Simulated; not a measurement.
NaCrO2, 4 atoms in the cell. The typed cell holds 4 atoms: a = 5.531 Å, b = 5.531 Å, c = 5.531 Å, α = 31.37°, β = 31.37°, γ = 31.37°. The cell is a database's computed one. The cell isn't the ideal one: atoms moved at random, drawn with an rms of 0.05 Å.

| Quantity | Value |
| --- | --- |
| Program | unnamed code |
| Task | single point |
| Functional | PBE |
| Potentials or basis | built-in PAW |
| Cutoff | 420 eV (not typed: the program's choice for these potentials) |
| k mesh | 10 × 10 × 10 |
| Occupations | fermi-dirac, width 0.05 eV |
| Spin | collinear spin, ferromagnetic start |
| Starting moments | [3.0, 0.0, 0.0, 0.0] μB |

Potentials or basis: built-in PAW.

Run with:

```console
$ dft run input.yaml --threads 2 --pin off --max-ram 5120MiB --backend cpu --events-out ev --progress --plain --runs-dir out
```

Hardware: 2 threads of Intel(R) Xeon(R) Processor @ 2.70GHz, on a shared host.

Task: Estimate the wall time of this run.

Result: It took 74 s on 2 threads of Intel(R) Xeon(R) Processor @ 2.70GHz (shared host), peak memory 1.1 GiB. Counts: scf iterations 11, plane waves 791, k points 504, bands 23.
